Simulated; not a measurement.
# AlGaN₂: random displacements

Method: DFT LDA, scalar-relativistic, plane waves, PAW. The runs took a 420 eV cutoff, a Γ-centred 8×8×6 mesh and Gaussian smearing (0.05 eV). No spin polarisation. Energies are free energies at this smearing, counted from the undisturbed cell; pressure is positive in compression.

Zero of the scan (as given, not relaxed at this level, and it needn't be the usual structure):

```xyz
4
Lattice="3.1409 0.0000 0.0000 0.0000 3.1409 0.0000 0.0000 0.0000 4.4238" Properties=species:S:1:pos:R:3 pbc="T T T"
Al    1.5704    1.5704    2.2119
Ga    0.0000    0.0000    0.0000
N     1.5704    0.0000    3.2660
N     0.0000    1.5704    1.1579
```

The atoms are displaced (Å, in the unstrained cell):

```tsv
atom	ux	uy	uz
Al1	0.009	-0.080	-0.067
Ga2	-0.017	0.020	0.011
N3	0.004	0.018	0.051
N4	0.003	0.041	0.005
```

Strain (Voigt, engineering shear): (-0.0276, 0.0587, 0.0096, -0.0258, -0.0593, -0.0172).

Q: What are the energy change, the stress and the forces?

A: ΔE = 148.2 meV/atom; stress (xx, yy, zz, yz, xz, xy; compression positive) (11.34, -25.09, -7.41, 3.79, 13.55, 0.88) GPa; gap on the mesh 2.07 eV.
```tsv
atom	Fx (eV/Å)	Fy	Fz
Al1	0.75	0.76	2.13
Ga2	1.08	-0.11	0.36
N3	-0.99	-0.30	-1.48
N4	-0.84	-0.35	-1.01
```

Cost: 1 run of about 0.084 core-minutes, on AMD EPYC 9R45 (Zen 5) (shared hosts).